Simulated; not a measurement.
A crystal relaxed with r2SCAN in a PAW code has space group Im-3 (No. 204) and a = 8.515 Å.

```json
{"atom": "As", "site": "24g", "x": "0.3479", "y": "0.1451", "z": "0.0000"}
{"atom": "Xx", "site": "8c", "x": "0.2500", "y": "0.2500", "z": "0.2500"}
```

r2SCAN gives a direct gap of 0.39 eV at Γ. The HSE06 gap is indirect, 0.76 eV (Γ to P), below the direct gap of 0.80 eV at Γ. Meshes: r2SCAN 4×4×4, HSE06 4×4×4.

Question: Which element is Xx?
A. Rh
B. Co
C. Ir

Answer: C. Xx is Ir: IrAs3 (Im-3) from a database of computed structures. Around As lie 2 Ir at 2.45 Å and 2 As at 2.47–2.59 Å; around Ir lie 6 As at 2.45 Å.

No spin polarisation and no zero-point or thermal motion.

No spin-orbit coupling is included; it can move band edges with weight on the heavy atoms by tenths of an eV.

Time and hardware: 5 timed runs behind this (inputs of 16 atoms) needed 13 s to 5 min of wall time each (median 19 s), on one NVIDIA H100 GPU, with 2 threads of AMD EPYC 7R13 (Zen 3). The hosts were shared, and the program was a development build.
